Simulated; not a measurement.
CaGe2: convergence with n extra bands

Crystal: CaGe2.

```
Ge Ca
1.0
     1.98769    1.14759    5.24761
    -1.98769    1.14759    5.24761
     0.00000   -2.29518    5.24761
Ge Ca
2 1
Direct
  0.20148 0.20148 0.20148
  0.79852 0.79852 0.79852
  0.00000 0.00000 0.00000
```

The cell comes from a database or a generator and needn't be the stable form of this composition.

* Program: an electronic-structure code
* Task: convergence study
* Functional: PBE
* Potentials or basis: NC with PseudoDojo standard (PBE files)
* Cutoff: 1061 eV (not typed: the program's choice for these potentials)
* k mesh: 7 × 7 × 7
* Occupations: fermi-dirac, width 0.1 eV
* Spin: no spin polarisation

These are the settings of the first run; the series varies n extra bands, with any setting tied to it.

Hardware: 2 threads of Intel(R) Xeon(R) Processor @ 2.50GHz (Skylake/Cascade Lake), with other jobs on the host.

```tsv
n extra bands	energy less the tightest run, at zero smearing (meV/atom)	SCF cycles	CPU time (s)	peak memory (GiB)
1	0.00	9	27	0.54
2	0.00	9	28	0.54
4	0.00	9	25	0.55
8	0.00	9	26	0.56
16	0.00	9	28	0.6
32	0.00	9	35	0.69
```

Against the tightest run, the energy stays within 1 meV/atom from 1 on. The tightest run that finished is the yardstick and may itself not be fully converged.
